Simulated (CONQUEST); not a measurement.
MgO under changes of volume

One of the cells (9.221 Å³/atom); the others are scaled copies at fixed shape and fractional positions:

```
Mg O
1.0
     2.96561    0.00000    0.00000
     0.00000    2.96561    0.00000
     0.00000    0.00000    4.19400
Mg O
2 2
Direct
  0.00000 0.00000 0.00000
  0.50000 0.50000 0.50000
  0.00000 0.00000 0.50000
  0.50000 0.50000 0.00000
```

The cell is a database's computed one.

```yaml
Program: CONQUEST 1.3
Functional: PBEsol
Potentials_or_basis: PseudoDojo NC PBEsol, DZP, grid of 32 × 32 × 48 points
k_mesh: 9 × 9 × 6
Occupations: fermi-dirac, width 0.05 eV
Spin: no spin polarisation
```

```csv
volume (Å³/atom),energy over the lowest point (meV/atom),pressure (GPa),gap on the mesh (eV)
8.668,46.88,19.1,5.32
8.853,?,?,?
9.037,14.72,9.3,4.88
9.221,6.19,5.5,4.67
9.406,1.39,2.8,4.47
9.590,0.00,-0.2,4.28
9.775,2.16,-3.4,4.10
```

Problem. What does the run at 8.853 Å³/atom give?

Solution. Energy over the lowest point 27.92 meV/atom; pressure 14.2 GPa; gap on the mesh 5.09 eV.

Worked out: A Birch-Murnaghan fit of order 3 (a polynomial in V^(-2/3)) to the other rows has its minimum at 9.56 Å³/atom with B0 = V·E''(V) = 143 GPa and B' = 5.8. It gives 28.17 meV/atom at 8.853 Å³/atom, against the run's 27.92, and -dE/dV = 13.8 GPa, against 14.2. A straight line through the other rows of the gap, of slope -10.2 eV per unit of ln V, gives 5.09 eV, against the run's 5.09.

Energies are extrapolated to zero smearing.

Caveats: an odd mesh through Γ misses points on the zone boundary, where band edges often lie; the basis of atomic orbitals isn't converged, which shifts pressures, moduli and gaps; the run breaks the cell's symmetry a little (some runs).

Time and hardware: 7 timed runs behind this (PBEsol equation of state) took 62 to 87 s of wall time each (median 70 s), on one thread of AMD EPYC 9R45 (Zen 5). Launch command: `OMP_NUM_THREADS=1 Conquest`. The hosts were shared, so the times are rough.
